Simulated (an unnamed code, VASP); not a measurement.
GaAs: VASP beside the unnamed code

```
CELL_PARAMETERS angstrom
2.71027 0.00000 0.00000
0.00000 5.33882 0.00000
0.00000 0.00000 2.85924
ATOMIC_POSITIONS crystal
As 0.00000 0.00000 0.00061
Ga 0.00000 0.50000 0.64939
```

Change from the starting cell: volume scaled by 1.04.

Alike in both runs: task single point; functional PBE; k mesh 10 × 5 × 9; occupations fermi-dirac, width 0.05 eV; no spin polarisation.

|  | VASP | unnamed code |
| --- | --- | --- |
| version | VASP 6.6.1 | unnamed code |
| potentials or method | VASP PAW PBE potentials, release 64 (As, Ga_d) | unnamed-code PAW |
| plane-wave cutoff (eV) | 520 | 420 |
| valence electrons in the cell | 18 | 28 |

|  | VASP | unnamed code | unnamed code less VASP |
| --- | --- | --- | --- |
| gap on the k mesh at the Fermi level (eV) | none | none | - |
| pressure (GPa) | -2.2 | -2.3 | -0.10 |
| largest component of the traceless stress (GPa) | 1.41 | 1.44 | +0.029 |
| rms of the force components (eV/Å) | 0.042 | 0.043 | +0.0011 |

Atom by atom the forces differ by 0.001 eV/Å (rms over components). A gap of «none» marks a metal or a gap that the smearing closes. With one functional, cell and mesh, what is left measures potentials, basis and numerics. The two sets of potentials don't hold the same shells in valence.

Time and hardware:

|  | VASP | unnamed code |
| --- | --- | --- |
| wall time | not given | 3.5 s |
| run on | 1 core | 2 threads |
| processor | Intel Xeon 6975P-C (Granite Rapids) | Arm Neoverse V2 |
| launch command | `mpirun -np 1 vasp_std > vasp.out` | `dft run input.yaml --threads 2 --pin off --max-ram 5120MiB --backend cpu --events-out ev --progress --plain --runs-dir out` |

Each run was timed once on a shared host, so it is rough. A run may also have computed things that aren't shown. The unnamed code was a development build. These times show the scale of the cost.
